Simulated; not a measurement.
# Li₆MgBr₈, one structure, two calculations

Cell: a computed structure from the Materials Project (it need not be an observed phase), atoms as given.

Space group Fm-3m (No. 225); a = 10.9184 Å.

| site | Wyckoff | site symmetry | x | y | z |
| --- | --- | --- | --- | --- | --- |
| Li | 24d | m.mm | 0.2500 | 0.0000 | 0.2500 |
| Mg | 4a | m-3m | 0.0000 | 0.0000 | 0.0000 |
| Br8 | 8c | -43m | 0.2500 | 0.2500 | 0.2500 |
| Br10 | 24e | 4m.m | 0.5000 | 0.2445 | 0.5000 |

One atom of each set is listed; the run and its k-mesh use a cell of 15 atoms with edges of 7.72, 7.72, 7.72 Å.

First run. Method: Kohn–Sham DFT, PBE, plane waves and PAW, scalar-relativistic, 420 eV cutoff, Γ-centred 5×5×5 k-points, Fermi–Dirac smearing 0.02 eV.

```
site  V_zz (10²¹ V/m²)     η
Br10              1.30  0.00
```

Second run. The same atoms and settings, except that the functional is LDA.

Question: Given the first result, estimate the second.

Answer: 

| site | V_zz | η | change of V_zz |
| --- | --- | --- | --- |
| Br10 | 1.33 | 0.00 | +0.03 |

No V_zz moves by more than 0.03. In per cent, |V_zz| changes by +2 on Br (all sites that start above 0.5). Sites with |V_zz| of 0.02 or less aren't listed.

Of two timed runs behind this (inputs of 15 atoms), the shorter took 12 s of wall time and the longer 13 s, on one thread of Intel Xeon Platinum 8488C (Sapphire Rapids). Launch command: `dft run input.yaml --threads 1 --pin off --max-ram 2560MiB --backend cpu --events-out ev --progress --plain --runs-dir out`. The hosts were shared, so the times are rough. The program was a development build.
